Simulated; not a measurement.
A series in volume scale on ScAg

All results are calculated. Periodic Kohn-Sham DFT of a crystal at fixed atoms, scaled to volume_scale times the given cell; pressure positive in compression, energy less spherical unpolarised free atoms, largest_vzz the field gradient of largest size among the nuclei.

The cell before it is scaled or strained (space group Pm-3m, No. 221):
```
cell vectors (Å)
   3.4211     0.0000     0.0000
   0.0000     3.4211     0.0000
   0.0000     0.0000     3.4211
atoms (fractions of the cell vectors)
Sc  0.50000  0.50000  0.50000
Ag  0.00000  0.00000  0.00000
```

Settings of every row: method all-electron LAPW; functional PBEsol; relativity scalar; k mesh 10x10x10; filling fermi-dirac; smearing width 0.05 eV; basis error target 0.25 meV/atom; nucleus gaussian.

Atom start moment: 0 on all atoms.

Limits: the cell comes from a prototype or a list of computed structures and needn't be the stable phase.

```
row  volume scale  V (Å³/atom)  pressure (GPa)  energy less free atoms (eV/atom)
  1          0.96       19.219           0.735                           -4.4157
  2          0.98        19.62          -1.139                           -4.4151
  3             1        20.02               ?                                 ?
  4          1.02       20.421            -4.3                           -4.4012
  5          1.04       20.821          -5.626                           -4.3888
```

Question: what pressure and energy less free atoms should row 3 give?

Worked fit of pressure. Take u = (V_r/V)^(2/3) − 1 with V_r = 20.02 Å³ an atom, which is twice the finite (Eulerian) strain; such expansions in the strain, on which the Birch-Murnaghan equation of state is built, carry the rest volume and the bulk modulus. The shown rows have u = 0.0276, 0.01355, -0.01313, -0.02581. Least squares give pressure = −2.8085 + 118.428 × u + 360 × u² GPa; a straight line predicts inner rows, each left out in turn, worse (root mean square 0.15 against 0.0034 GPa). The rows lie off it by 0.001, -0.001, 0.001, -0.001. The pressure vanishes at u = 0.0222, or V = 19.37 Å³ an atom, and there the bulk modulus at fixed shape and fractions is B = −V dP/dV = (2/3)(1 + u) dP/du = 91.6 GPa. The withheld row has u = 0, so the fit gives −2.8085 + 118.428 × (0) + 360 × (0)² = -2.808 GPa.

The calculation gave -2.81 GPa. The fit lies 0.002 GPa (0.031 % of the column's range) above it; its largest miss of a shown row is 0.001 GPa.

Worked fit of energy less free atoms. Take u = (V_r/V)^(2/3) − 1 with V_r = 20.02 Å³ an atom, which is twice the finite (Eulerian) strain; such expansions in the strain, on which the Birch-Murnaghan equation of state is built, carry the rest volume and the bulk modulus. The shown rows have u = 0.0276, 0.01355, -0.01313, -0.02581. Least squares give energy less free atoms = −4.41012 − 0.5248 × u + 11.68 × u² eV/atom; a straight line predicts inner rows, each left out in turn, worse (root mean square 0.0048 against 3.6e-05 eV/atom). All shown rows lie on it to the printed digit. Its lowest point lies at u = 0.0225, or V = 19.36 Å³ an atom, and the curvature there gives the bulk modulus at fixed shape and fractions, B = (4/9)(1 + u)² E″(u)/V = 89.8 GPa. The withheld row has u = 0, so the fit gives −4.41012 − 0.5248 × (0) + 11.68 × (0)² = -4.4101 eV/atom.

The calculation gave -4.4102 eV/atom. The fit lies 0.0001 eV/atom (0.37 % of the column's range) above it, one unit of the last digit.

Timing: 5 timed runs behind this (inputs of 2 atoms) took 15 to 23 s of wall time each (median 16 s), on one thread (processor not recorded). Launch command: `dft run input.yaml --threads 1 --pin off --max-ram 2048MiB --backend cpu --events-out ev --progress --plain --runs-dir out`. The program was a development build.
